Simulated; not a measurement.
Band structure of LaSb

```yaml
crystal:
  lattice:
    - [4.17050, 0.00000, 0.00000]
    - [0.00000, 4.17050, 0.00000]
    - [0.00000, 0.00000, 3.50371]
  atoms:
    - { symbol: La, position: [0.00000, 0.00000, 0.00000] }
    - { symbol: Sb, position: [0.50000, 0.50000, 0.50000] }
```

Atoms are numbered in the order listed.

Structure from Materials Project entry mp-10177 (possibly hypothetical), not relaxed further.

Spin–orbit coupling is left out, though it moves levels of the heavy atoms by tenths of an eV or more.

Method: DFT, r2SCAN, all-electron LAPW, scalar-relativistic.

Settings: a Γ-centred 9×9×10 k mesh, Fermi–Dirac smearing of 0.08 eV, basis error target 1 meV/atom, no spin polarisation.

Points in fractions of the reciprocal vectors of this cell: Γ (0, 0, 0), X (0, 0.5, 0), M (0.5, 0.5, 0), Z (0, 0, 0.5), R (0, 0.5, 0.5), A (0.5, 0.5, 0.5). The path joins them by straight lines in the order Γ–X–M–Γ–Z–R–A–Z–X; legs that retrace an earlier one aren't tabulated. Energies are in eV from the Fermi level.

Problem. Is there a gap?

Solution. none: bands cross the Fermi level, a metal.

Problem. List the levels between -20 and 1.5 eV at the symmetry points.

Solution. 
Γ: -17.52 (×2), -16.92, -10.74, -0.94, -0.92, -0.78 (×2), 1.35
X: -17.96, -17.46, -16.89, -9.51, -4.63, -2.14, -0.40, 0.82, 1.50
M: -17.82 (×2), -16.87, -9.96, -2.67 (×2), -0.66, 1.42
Z: -18.31, -17.34 (×2), -8.62, -4.91, -1.56 (×2), 0.50, 1.47
R: -18.21, -17.66, -17.31, -8.91, -3.40, -2.08, -0.05, -0.04, 0.85
A: -18.13, -17.58 (×2), -8.04, -4.52, -3.97 (×2)

The run behind this (2 atoms in its input) needed 41 s (wall time) on one thread (processor not recorded). The program was a development build.
